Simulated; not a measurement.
**Phonons of GdTiSi**

The computed numbers are results of PBEsol, scalar-relativistic (collinear spin) in a plane-wave PAW code at 420 eV, Gaussian smearing of 0.15 eV; PAW files: the program's generated set soft_2.

```xyz
6
Lattice="4.0054 0.0000 0.0000 0.0000 4.0054 0.0000 0.0000 0.0000 7.5416" Properties=species:S:1:pos:R:3 pbc="T T T"
Gd    2.0027    0.0000    4.9080
Gd    0.0000    2.0027    2.6336
Ti    0.0000    0.0000    0.0000
Ti    2.0027    2.0027    0.0000
Si    2.0027    0.0000    1.7464
Si    0.0000    2.0027    5.7952
```

The chain of runs began from a cell as deposited in COD, expanded in volume.

Moments typed, the run going on from the state of an earlier one (μB, in the order of the atoms): 7.84, 7.84, 0.0, 0.0, 0.0, 0.0.

The spin moment ends at 14.42 μB for each cell as shown.

Force constants come from finite displacements in a 2×2×1 supercell (the unit cell's 8×8×6 k-mesh, folded to it); the long-range dipole term is not included. Points in reciprocal vectors of this cell: Γ = (0.000, 0.000, 0.000), X = (0.000, 0.500, 0.000), M = (0.500, 0.500, 0.000), Z = (0.000, 0.000, 0.500), R = (0.000, 0.500, 0.500), A = (0.500, 0.500, 0.500).

The supercell isn't repeated along every axis, so wave vectors with a part along such an axis can't be had from it and are left out, and thermodynamic sums miss that dispersion.

Question: Is the structure dynamically stable along this path, and where does the spectrum end?

Answer: Yes: no branch is imaginary beyond numerical noise. The highest frequency is 316 cm⁻¹, between M and Γ. Points that don't fit the supercell are interpolated.

Frequencies at the named points (cm⁻¹, imaginary ones negative):
```
point                                                               ω (cm⁻¹)
    Γ        0 0 0 95 95 112 146 146 154 199 238 238 269 296 296 302 302 304
    X  90 90 104 104 105 105 152 152 176 176 182 182 292 292 299 299 301 301
    M  90 90 101 101 108 108 142 142 180 180 194 194 279 279 302 302 315 315
```

Question: What does the harmonic approximation give for the vibrational free energy, entropy and heat capacity?

Answer: Zero-point energy 35.0 meV/atom.
| T (K) | F_vib (meV/atom) | S (J/K per mole of atoms) | C_V (J/K per mole of atoms) |
| --- | --- | --- | --- |
| 100 | 31.3 | 9.9 | 14.4 |
| 200 | 14.2 | 22.4 | 21.1 |
| 300 | -13.9 | 31.4 | 23.0 |
| 400 | -50.1 | 38.2 | 23.8 |
| 500 | -92.6 | 43.5 | 24.2 |
| 600 | -140.1 | 48.0 | 24.4 |
| 700 | -191.8 | 51.8 | 24.6 |
| 800 | -247.2 | 55.0 | 24.7 |
| 900 | -305.7 | 57.9 | 24.7 |
| 1000 | -367.2 | 60.6 | 24.8 |

The highest mode, 316 cm⁻¹, is worth 460 K. At 300 K the heat capacity has reached 92 % of the classical limit 3R = 24.9 J/K per mole of atoms.

The crystal is a metal or nearly so; low and unstable modes depend on mesh and smearing.

It ran for 20 min on 4 threads of Intel(R) Xeon(R) Platinum 8259CL CPU @ 2.50GHz (Skylake/Cascade Lake), on a shared host, peak memory 7.3 GiB.

Without a U the 4f levels of Gd lie too near the Fermi level, so their share of the states there, and what hangs on it, is overstated. Spin–orbit coupling, which matters for such heavy elements, is left out. Site moments are of spin, integrated over atomic spheres. Only parallel moments were tried, so the real magnetic order may be another.
